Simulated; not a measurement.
CoPd: the effect of starting spin order

The system is CoPd.

```
CELL_PARAMETERS angstrom
1.34593 0.77707 4.29392
-1.34593 0.77707 4.29392
0.00000 -1.55415 4.29392
ATOMIC_POSITIONS crystal
Pd 0.50000 0.50000 0.50000
Co 0.00000 0.00000 0.00000
```

The cell comes from a database or a generator and needn't be the stable form of this composition.

Alike in all runs:

| Item | Value |
| --- | --- |
| Program | unnamed code |
| Task | single point |
| Functional | PBE |
| Potentials or basis | built-in PAW |
| Cutoff | 420 eV (not typed: the program's choice for these potentials) |
| k mesh | 11 × 11 × 11 |
| Occupations | fermi-dirac, width 0.05 eV |

```csv
starting spin order,spin,starting moments,energy over the lowest run (meV/atom),final net moment (μB),final largest site moment (μB)
spin off,no spin polarisation,-,?,?,?
fm,"collinear spin, ferromagnetic start","[0.0, 2.0] μB",0.0,2.18,1.98
random,"collinear spin, random start","[0.0, 1.82] μB",0.0,2.18,1.98
"ferromagnetic start, larger moments","collinear spin, ferromagnetic start","[0.0, 3.5] μB",0.0,2.18,1.98
```

**Question.** What does the run with starting spin order spin off give?

**Answer.** Energy over the lowest run 239.5 meV/atom; final net moment 0.00 μB; final largest site moment 0.00 μB.

Time and hardware: 4 timed runs behind this (PBE single point; inputs of 2 atoms) took 1.7 to 10 s of wall time each, on 2 threads of Arm Neoverse V2. Launch command: `dft run input.yaml --threads 2 --pin off --max-ram 5632MiB --backend cpu --events-out ev --progress --plain --runs-dir out`. The hosts were shared, so the times are rough. The program was a development build.
